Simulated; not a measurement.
# MnPd (Pm-3m): a series of runs, part 2 of 2

Earlier steps stand in the parts before.

### Step 4. Single point, PBE, collinear spin, ferromagnetic start

Contents of input.yaml:

```yaml
crystal:
  lattice:
    - [3.11012508, 0.0, 0.0]
    - [0.0, 3.11012508, 0.0]
    - [0.0, 0.0, 3.11012508]
  atoms:
    - { symbol: Pd, position: [0.5, 0.5, 0.5] }
    - { symbol: Mn, position: [0.0, 0.0, 0.0], spin: 4.0 }
hamiltonian:
  xc: pbe
  pseudopotentials: { kind: paw }
magnetization:
  spin_polarized: true
kpoints:
  mp_grid: { grid: [9, 9, 9] }
scf:
  occupations: { method: gaussian, width: 0.018 }
output:
  forces: true
  stress: true
  eigenvalues: true
  write_density: true
  write_potential: true
  elf: true
  volumetric_format: npy
```

Potentials or basis: built-in PAW.

Command:

```console
dft run input.yaml --threads 2 --pin off --max-ram 5632MiB --backend cpu --events-out ev --progress --plain --runs-dir out
```

Log:

```text
Warning: RAYON_NUM_THREADS=2 ignored (pool sized by the plan → 2); use --threads N
Engine: dft, aarch64-unknown-linux-gnu
Pseudopotentials: kind: paw
Pseudopotential: Pd, paw, valence charge 18, recommended cutoff 420 eV (normal), Pd.paw
Pseudopotential: Mn, paw, valence charge 15, recommended cutoff 420 eV (normal), Mn.paw
Functional definition: PBE
  parameter kappa = 0.804
  parameter beta = 0.06672455060314922
  exchange = pbe_x(kappa = kappa, mu = beta*pi^2/3)
  correlation = pbe_c(beta = beta)
Crystal: 2 atoms, lattice volume = 30.084 Å³
Basis set: ecut = 420 eV, 619 PW (Γ), exchange–correlation on 48×48×48 points (8 copies of the dense FFT grid, shifted against one another)
Bands: 23, of which v1, the nominal top of the filled ones, is band 17 counted from 1 (16 counted from 0)
Symmetry: 48 space group operations
Space group: Pm-3m (ITA 221), of the structure as read, at distance tolerance 3.1e-5 Å
Magnetic group: BNS 221.92 (UNI 1594), of the structure as read, at distance tolerance 3.1e-5 Å
k-points: 35 of 729
Non-local potential: Pd, projectors of the file, l = 0: 2, l = 1: 2, l = 2: 2, l = 3: 1
Non-local potential: Mn, projectors of the file, l = 0: 3, l = 1: 2, l = 2: 3, l = 3: 1
PAW form: soft (Blöchl's): semilocal exchange-correlation on the pseudo side does not see the compensation charge
PAW one-centre angular grid: Pd, 590 points (default); XC on 64 Gauss nodes
PAW one-centre angular grid: Mn, 590 points (default); XC on 64 Gauss nodes
Initial density: superposition of atomic densities (chi_scale 0.1, normalization cell)
Starting moments: Σ|m| = 4 μB on 1 of 2 sites
Initial wavefunctions: pseudopotential atomic-orbital guess
Functional: x = pbe(κ = 0.804, μ = 0.2195149727645171), c = pbe(β = 0.06672455060314922)
SCF iter   1: F=—  HF=-10873.745552 eV  |F-HF|=—  |Δ(HF+E_count)|=         —  Δρ=1.36e-1 (↑8.35e-2 ↓1.36e-1)  dr2=1.99e1  dr2_m=3.11e-1  M=4.458 μB ∫|m|=4.473 μB  β_m=0.30  ethr=3.10e-3  ⟨swp⟩=5.3  Hψ=6165  notcnv=0
Mixer restart at iter 1: flushing history
preconditioner: auto → none  [insulator: Δε(μ)=0.020 eV  Ē_g=8.149 eV  σ=0.018 eV  W_gap=0.58  n_scr=6 (ndim 8)  ℏωp=27.9 eV  f_vac=0.000  D(μ)=2.31/eV (n_scr^D=26)  ε∞_Penn≈12.7]
SCF iter   2: F=—  HF=-10873.506163 eV  |F-HF|=—  |Δ(HF+E_count)|=   2.39e-1  Δρ=7.55e-2 (↑7.47e-2 ↓7.55e-2)  dr2=7.74e0  dr2_m=1.01e-2  M=4.298 μB ∫|m|=4.315 μB  β_m=0.25  ethr=3.10e-3  ⟨swp⟩=3.3  Hψ=4115  notcnv=0  defer=78
SCF iter   3: F=—  HF=-10871.918955 eV  |F-HF|=—  |Δ(HF+E_count)|=    1.59e0  Δρ=2.30e-2 (↑1.91e-2 ↓2.30e-2)  dr2=9.90e-2  dr2_m=7.47e-2  M=4.298 μB ∫|m|=4.346 μB  β_m=0.32  ethr=3.10e-3  ⟨swp⟩=3.2  Hψ=3418  notcnv=0  defer=82
SCF iter   4: F=—  HF=-10871.920972 eV  |F-HF|=—  |Δ(HF+E_count)|=   2.02e-3  Δρ=1.71e-2 (↑1.71e-2 ↓1.38e-2)  dr2=6.97e-2  dr2_m=4.53e-2  M=4.327 μB ∫|m|=4.387 μB  β_m=0.59  ethr=3.00e-4  ⟨swp⟩=2.4  Hψ=2894  notcnv=0  defer=81
SCF iter   5: F=—  HF=-10871.982397 eV  |F-HF|=—  |Δ(HF+E_count)|=         —  Δρ=5.77e-3 (↑5.33e-3 ↓5.77e-3)  dr2=3.15e-3  dr2_m=6.65e-3  M=4.301 μB ∫|m|=4.377 μB  β_m=0.59  ethr=2.11e-4  ⟨swp⟩=2.6  Hψ=2485  notcnv=0  defer=81
Mixer restart at iter 5: flushing history
SCF iter   6: F=—  HF=-10871.992380 eV  |F-HF|=—  |Δ(HF+E_count)|=   9.98e-3  Δρ=4.50e-3 (↑4.50e-3 ↓2.49e-3)  dr2=6.29e-3  dr2_m=2.00e-3  M=4.301 μB ∫|m|=4.385 μB  β_m=0.79  ethr=9.54e-6  ⟨swp⟩=2.1  Hψ=2640  notcnv=0  defer=81
SCF iter   7: F=—  HF=-10872.002194 eV  |F-HF|=—  |Δ(HF+E_count)|=   9.81e-3  Δρ=4.37e-3 (↑4.37e-3 ↓2.00e-3)  dr2=1.12e-2  dr2_m=4.32e-4  M=4.298 μB ∫|m|=4.386 μB  β_m=0.60  ethr=9.54e-6  ⟨swp⟩=3.0  Hψ=3406  notcnv=0  defer=81
SCF iter   8: F=—  HF=-10871.999307 eV  |F-HF|=—  |Δ(HF+E_count)|=   2.89e-3  Δρ=6.59e-4 (↑5.78e-4 ↓6.59e-4)  dr2=4.67e-5  dr2_m=8.73e-5  M=4.298 μB ∫|m|=4.389 μB  β_m=0.74  ethr=9.54e-6  ⟨swp⟩=2.4  Hψ=3038  notcnv=0  defer=81
SCF iter   9: F=—  HF=-10871.999491 eV  |F-HF|=—  |Δ(HF+E_count)|=   1.84e-4  Δρ=6.68e-4 (↑6.68e-4 ↓2.95e-4)  dr2=1.98e-4  dr2_m=1.48e-5  M=4.298 μB ∫|m|=4.391 μB  β_m=0.74  ethr=1.42e-7  ⟨swp⟩=2.0  Hψ=3195  notcnv=0  defer=79
SCF iter  10: F=—  HF=-10871.999474 eV  |F-HF|=—  |Δ(HF+E_count)|=   1.78e-5  Δρ=1.32e-4 (↑1.32e-4 ↓7.23e-5)  dr2=5.21e-6  dr2_m=1.69e-6  M=4.298 μB ∫|m|=4.391 μB  β_m=0.82  ethr=1.42e-7  ⟨swp⟩=2.0  Hψ=2901  notcnv=0  defer=79
SCF iter  11: F=—  HF=-10871.999476 eV  |F-HF|=—  |Δ(HF+E_count)|=   2.35e-6  Δρ=1.37e-5 (↑1.37e-5 ↓1.15e-5)  dr2=4.34e-8  dr2_m=3.26e-8  M=4.298 μB ∫|m|=4.392 μB  β_m=0.91  ethr=1.58e-8  ⟨swp⟩=2.1  Hψ=2240  notcnv=0  defer=79
SCF iter  12: F=-10871.999476 eV  HF=-10871.999476 eV  |F-HF|=1.22e-9  |Δ(HF+E_count)|=   3.31e-8  Δρ=1.54e-6 (↑5.74e-7 ↓1.54e-6)  dr2=1.45e-9  dr2_m=1.03e-10  M=4.298 μB ∫|m|=4.392 μB  ethr=1.32e-10  ⟨swp⟩=8.4  Hψ=9400  notcnv=0
SCF 1 converged in 12 iterations: F = -10871.999476 eV  dr2 = 1.45e-9
SCF converged after 12 iterations
Magnetization: 4.2977 μB (18.6488 up, 14.3512 down)
Absolute magnetization: 4.3919 μB (∫|ρ↑−ρ↓|, with the PAW one-centre terms)
Spin contamination: 0.0999 ħ² per cell (⟨S²⟩ above its minimum at these occupations)
Per-site moments (μB) at R_I (Å): [(0.3143208223147989, 1.1110470228936828), (3.870083980266963, 1.1110470228936828)]
Free energy (F): -10871.999476 eV
Harris-Foulkes:  -10871.999476 eV  (|F-HF|=1.22e-9)
Internal energy: -10871.999305 eV  (E = F + TS)
E sigma→0 (E₀):  -10871.999391 eV
Entropy (-TS):   -0.000171 eV (-0.085 meV/atom)
Fermi energy:    17.309065 eV
--- Per-component energies (eV) ---
  E_band       = -399.315993
  E_kinetic    = 814.321246
  E_local      = -3725.947819  (includes V_loc(G=0)·N_el)
  E_nonlocal   = 465.079322
  E_hartree    = 1518.409280
  E_xc         = -281.015842
  E_vxc        = -355.285466  (∫ρ·V_xc dr)
  E_paw        = -5054.399642  (= ΣΔE_a)
  E_vpaw       = -634.301220  (= ΣTr[D̂ρ^β])
  E_aug_tail   = 0.000203  (compensation charges beyond the density's cutoff)
  E_ewald      = -4608.446054
  E_smearing   = -0.000171  (= −TS)
  E_closure    = 0.000000  (closes the sum)
  Σ components = -10871.999476   (vs F -10871.999476, Δ=0.00e0)
--- Forces (eV/Å), atoms counted from 1 ---
  atom   1  Pd     0.00000000    -0.00000000    -0.00000000
  atom   2  Mn    -0.00000000     0.00000000    -0.00000000
  max |Σ_I F_I| component: 6.85e-29 eV/Å
--- Stress (GPa, compression-positive) ---
        0.713030      -0.000000       0.000000
       -0.000000       0.713030       0.000000
        0.000000       0.000000       0.713030
  P = ⅓ Tr σ = 0.7130 GPa (7.130 kbar)
--- Band table (eV; the first three rows and the last of 70) ---
  k-point 0 ↑: bands = ["-67.5682", "-63.9347", "-33.2899", "-33.2899", "-33.2899", "-32.6405", "-32.6405", "-32.6405", "9.2697", "11.9140", "11.9140", "14.0425", "14.0425", "14.0425", "15.4964", "15.4964", "16.4884", "16.4884", "16.4884", "24.8965", "24.8965", "24.8965", "31.4137"]
  k-point 1 ↑: bands = ["-67.5678", "-63.9345", "-33.2941", "-33.2872", "-33.2872", "-32.6471", "-32.6426", "-32.6426", "9.4913", "12.0080", "12.0308", "14.0378", "14.0378", "14.1092", "15.3855", "15.5393", "16.2799", "16.2799", "16.4096", "23.6723", "25.3607", "25.3607", "31.3417"]
  k-point 2 ↑: bands = ["-67.5667", "-63.9339", "-33.3048", "-33.2801", "-33.2801", "-32.6637", "-32.6479", "-32.6479", "10.1253", "12.2799", "12.3308", "14.0393", "14.0393", "14.3024", "15.0700", "15.6614", "15.7919", "15.7919", "16.1857", "21.3822", "26.6065", "26.6065", "31.1459"]
  k-point 34 ↓: bands = ["-67.2705", "-59.7060", "-33.0261", "-33.0256", "-33.0256", "-28.5511", "-28.5511", "-28.5505", "13.0167", "13.0973", "13.0973", "15.6672", "15.6672", "16.2808", "16.8121", "16.8121", "19.7641", "19.7641", "23.5585", "24.8442", "24.8442", "25.3624", "26.2968"]
```

v_z.tsv:

```text
# z_ang	v_es[eV]	v_tot_up[eV]	v_tot_dn[eV]
# format = dft-planar-average/11
# xc	pbe
# density_cutoff_ev	1680
# datasets	Pd=:simpson_from_first_knot:soft	Mn=:simpson_from_first_knot:soft
# lattice	3.110125080	0.000000000	0.000000000
# lattice	0.000000000	3.110125080	0.000000000
# lattice	0.000000000	0.000000000	3.110125080
# sites	2
# site	46	1.555062540	1.555062540	1.555062540
# site	25	0.000000000	0.000000000	0.000000000
0.000000	6.878953e0	-5.862059e0	-4.723855e0
0.129589	7.140948e0	-5.506588e0	-4.401771e0
0.259177	7.912553e0	-4.478509e0	-3.450912e0
0.388766	9.109028e0	-2.949830e0	-2.012224e0
0.518354	1.053219e1	-1.241732e0	-3.913803e-1
0.647943	1.167332e1	3.776648e-2	7.874949e-1
[... 16 lines left out ...]
2.850948	7.912553e0	-4.478509e0	-3.450912e0
2.980537	7.140948e0	-5.506588e0	-4.401771e0
```

It took 3.5 s on 2 threads of Arm Neoverse V1, shared host; peak memory 0.34 GiB.

Results:

| Property | Result |
| --- | --- |
| Free energy | -10871.9995 eV |
| Pressure | 0.7 GPa |
| Band gap on the k mesh | none (metal or under the smearing width) |
| Net moment | 4.30 μB per cell |
| Absolute moment | 4.39 μB per cell |
| Site moments | Pd +0.31; Mn +3.87 μB |

Levels at points of the mesh, in eV from the Fermi level:
Spin up:
| k point | band 15 | band 16 | band 17 | band 18 | band 19 | band 20 | band 21 | band 22 | band 23 |
| --- | --- | --- | --- | --- | --- | --- | --- | --- | --- |
| (0.00, 0.00, 0.00) | -1.81 | -1.81 | -0.82 | -0.82 | -0.82 | 7.59 | 7.59 | 7.59 | 14.10 |
Spin down:
```csv
k point,band 10,band 11,band 12,band 13,band 14,band 15,band 16,band 17,band 18,band 19
"(0.00, 0.00, 0.00)",-4.64,-4.64,-2.44,-2.44,-2.44,1.19,1.19,2.23,2.23,2.23
```

### Step 5. Single point, PBE, collinear spin, ferromagnetic start

input.yaml, as its differences from that of step 4:

```diff
@@ -16,3 +16,3 @@
 scf:
-  occupations: { method: gaussian, width: 0.018 }
+  occupations: { method: gaussian, width: 0.019 }
 output:
```

Command:

```console
dft run input.yaml --threads 2 --pin off --max-ram 5632MiB --backend cpu --events-out ev --progress --plain --runs-dir out
```

Run time: 3.5 s. Hardware: 2 threads of Arm Neoverse V1, shared host; peak memory 0.33 GiB.

The run converged. Its results:

| Quantity | Value |
| --- | --- |
| Free energy | -10871.9995 eV |
| Pressure | 0.7 GPa |
| Band gap on the k mesh | none (metal or under the smearing width) |
| Net moment | 4.30 μB per cell |
| Absolute moment | 4.39 μB per cell |
| Site moments | Pd +0.31; Mn +3.87 μB |

Levels at points of the mesh, in eV from the Fermi level:
Spin up:
| k point | band 15 | band 16 | band 17 | band 18 | band 19 | band 20 | band 21 | band 22 | band 23 |
| --- | --- | --- | --- | --- | --- | --- | --- | --- | --- |
| (0.00, 0.00, 0.00) | -1.81 | -1.81 | -0.82 | -0.82 | -0.82 | 7.59 | 7.59 | 7.59 | 14.10 |
Spin down:
```csv
k point,band 12,band 13,band 14,band 15,band 16,band 17
"(0.00, 0.00, 0.00)",-2.44,-2.44,-2.44,1.19,1.19,2.23
```

### Step 6. Single point, PBE, collinear spin, ferromagnetic start

input.yaml, as its differences from that of step 5:

```diff
@@ -16,3 +16,3 @@
 scf:
-  occupations: { method: gaussian, width: 0.019 }
+  occupations: { method: gaussian, width: 0.02 }
 output:
@@ -21,5 +21 @@
   eigenvalues: true
-  write_density: true
-  write_potential: true
-  elf: true
-  volumetric_format: npy
```

Potentials or basis: built-in PAW.

Command:

```console
dft run input.yaml --threads 2 --pin off --max-ram 5632MiB --backend cpu --events-out ev --progress --plain --runs-dir out
```

Wall time 3.1 s (2 threads of Arm Neoverse V1, shared host); peak memory 0.33 GiB.

The run converged. Its results:

* Free energy: -10871.9995 eV
* Pressure: 0.7 GPa
* Band gap on the k mesh: none (metal or under the smearing width)
* Net moment: 4.30 μB per cell
* Absolute moment: 4.39 μB per cell
* Site moments: Pd +0.31; Mn +3.87 μB

Levels at points of the mesh, in eV from the Fermi level:
Spin up:
```tsv
k point	band 15	band 16	band 17	band 18	band 19	band 20	band 21	band 22	band 23
(0.00, 0.00, 0.00)	-1.81	-1.81	-0.82	-0.82	-0.82	7.59	7.59	7.59	14.10
```
Spin down:
```csv
k point,band 12,band 13,band 14,band 15,band 16,band 17
"(0.00, 0.00, 0.00)",-2.44,-2.44,-2.44,1.19,1.19,2.23
```

### Step 7. Summary

| smearing | gap on the mesh (eV) | pressure (GPa) | moment (μB) |
| --- | --- | --- | --- |
| gaussian 0.016 eV | none | 0.7 | 4.30 |
| gaussian 0.017 eV | none | 0.7 | 4.30 |
| gaussian 0.018 eV | none | 0.7 | 4.30 |
| gaussian 0.019 eV | none | 0.7 | 4.30 |
| gaussian 0.02 eV | none | 0.7 | 4.30 |

Alike in all rows: task single point; level PBE; potentials or basis built-in PAW; spin collinear, ferromagnetic start; cell as given; k mesh 9 × 9 × 9; cutoff (eV) 420.

Every run on the cell as given and a fine mesh finds a metal.

Absolute energies hang on the potentials; compare differences alone.
